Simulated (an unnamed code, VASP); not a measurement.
# BeTe: VASP beside the unnamed code

```
CELL_PARAMETERS angstrom
-3.99664 0.00000 0.00000
-1.99832 -3.46119 0.00000
-2.99748 -1.73059 13.17354
ATOMIC_POSITIONS crystal
Be 0.21343 0.21343 0.90647
Be 0.46343 0.46343 0.40647
Be 0.00510 0.00510 0.65647
Be 0.25510 0.25510 0.15647
Te 0.61990 0.61990 0.09353
Te 0.36990 0.36990 0.59353
Te 0.91157 0.91157 0.84353
Te 0.16157 0.16157 0.34353
```

Alike in both runs: task single point; functional PBEsol; k mesh 8 × 8 × 2; occupations gaussian, width 0.05 eV; no spin polarisation.

```csv
,VASP,unnamed code
version,VASP 6.6.1,unnamed code
potentials or method,"VASP PAW PBE potentials, release 64 (Be, Te)","scalar-relativistic, plane waves, PAW"
plane-wave cutoff (eV),520,420
valence electrons in the cell,32,72
```

```csv
,VASP,unnamed code,unnamed code less VASP
gap on the k mesh at the Fermi level (eV),0.83,0.84,+0.011
least direct gap on the mesh (eV),1.57,1.58,+0.008
pressure (GPa),-1.7,-1.9,-0.22
largest component of the traceless stress (GPa),1.70,1.74,+0.033
rms of the force components (eV/Å),0.140,0.140,0.0000
```

Atom by atom the forces differ by 0.006 eV/Å (rms over components). The two sets of potentials don't hold the same shells in valence.

Caveats: the PAW data sets were made with another functional, which shifts forces and pressure a little (VASP); spin-orbit coupling is left out, which moves the levels of the heavy elements. A k mesh can miss the band edges.

How long it took:

- unnamed code: 24 s of wall time on 2 threads (processor not recorded), started by `dft run input.yaml --threads 2 --pin off --max-ram 2560MiB --backend cpu --events-out ev --progress --plain --runs-dir out`.

Each time is that of a single run on a host shared with other jobs, which can slow it. A time includes anything else that the run computed. The unnamed code was a development build. These times show the scale of the cost.
